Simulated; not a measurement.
HfPd:

```
Hf Pd
1.0
     3.30558    0.00000    0.00000
     0.00000    3.30558    0.00000
     0.00000    0.00000    3.30558
Hf Pd
1 1
Direct
  0.00000 0.00000 0.00000
  0.50000 0.50000 0.50000
```

The cell comes from a database or a generator and needn't be the stable form of this composition.

| Quantity | Value |
| --- | --- |
| Program | unnamed code |
| Task | relaxation of cell and atoms |
| Functional | revPBE |
| Dispersion | D3(BJ) |
| Potentials or basis | built-in PAW |
| Cutoff | 420 eV (not typed: the program's choice for these potentials) |
| k mesh | 8 × 8 × 8 |
| Occupations | fermi-dirac, width 0.05 eV |
| Spin | no spin polarisation |

At the start: volume 18.06 Å³/atom.

Q: Where does the relaxation end?

A: It ends after 4 steps and the volume is 17.70 Å³/atom (-2.0 %); space group Pm-3m (No. 221, to 0.05 Å).

Step by step:
```csv
step,energy change (eV),largest force (eV/Å),volume (Å³)
1,0.0000,0.0000,36.12
2,-0.0073,0.0000,35.46
3,-0.0074,0.0000,35.41
4,-0.0071,0.0000,35.41
```

Final structure:
```
CELL_PARAMETERS angstrom
3.28371 0.00000 0.00000
0.00000 3.28371 0.00000
0.00000 0.00000 3.28371
ATOMIC_POSITIONS crystal
Hf 0.00000 0.00000 0.00000
Pd 0.50000 0.50000 0.50000
```

Caveat: the plane-wave basis is chosen anew once the cell has moved, so the energies of steps on either side of that aren't comparable; the PAW data sets come from PBE, with cores solved anew for the run's functional, which leaves a small shift of forces and pressure.

Time and hardware: the revPBE+D3(BJ) cell relaxation behind this (2 atoms in its input) took 5.5 s on 2 threads of Intel Xeon Platinum 8175M (Skylake/Cascade Lake), with a peak memory of 0.38 GiB. The command was `dft run input.yaml --threads 2 --pin off --max-ram 5632MiB --backend cpu --events-out ev --progress --plain --runs-dir out`. The host was shared with other jobs. The program was a development build.
